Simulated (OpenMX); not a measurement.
Crystal: TiRh.

```
CELL_PARAMETERS angstrom
3.11520 0.00000 0.00000
0.00000 3.11520 0.00000
0.00000 0.00000 3.11520
ATOMIC_POSITIONS crystal
Rh 0.00000 0.00000 0.00000
Ti 0.50000 0.50000 0.50000
```

The cell comes from a database or a generator and needn't be the stable form of this composition.

| Quantity | Value |
| --- | --- |
| Program | OpenMX 3.8.5 |
| Task | single point |
| Functional | PBE |
| Potentials or basis | OpenMX 2013 PBE set, Rh7.0-s3p2d2, Ti7.0-s3p2d2, grid cutoff 400 Ry |
| k mesh | 9 × 9 × 9 |
| Occupations | fermi-dirac, width 0.05 eV |
| Spin | no spin polarisation |

On this cell: pressure 1.1 GPa; largest force zero by symmetry; band gap on the k mesh none (metal or under the smearing width).

The same run follows on a disturbed copy (atoms moved at random, drawn with an rms of 0.05 Å):

```
CELL_PARAMETERS angstrom
3.11520 0.00000 0.00000
0.00000 3.11520 0.00000
0.00000 0.00000 3.11520
ATOMIC_POSITIONS crystal
Rh 0.99062 0.00905 0.01545
Ti 0.50750 0.49738 0.48607
```

Problem. What does the disturbed cell give?

Solution. The energy (extrapolated to zero smearing) moves by +14.6 meV/atom; pressure 1.7 GPa; largest force 0.520 eV/Å; band gap on the k mesh none (metal or under the smearing width).

Forces in eV/Å, atoms in the order of the input:
```
Rh   0.248 -0.172 -0.421
Ti  -0.248  0.175  0.422
```

Caveats: the basis of atomic orbitals isn't converged, which shifts pressures, moduli and gaps.

Cost: of two timed runs behind this (PBE single point; inputs of 2 atoms), the shorter took 97 s of wall time and the longer 1.7 min, on one thread of Arm Neoverse V2. Launch command: `openmx TiRh.dat -nt 1 > TiRh.std`. The hosts were shared with other jobs.
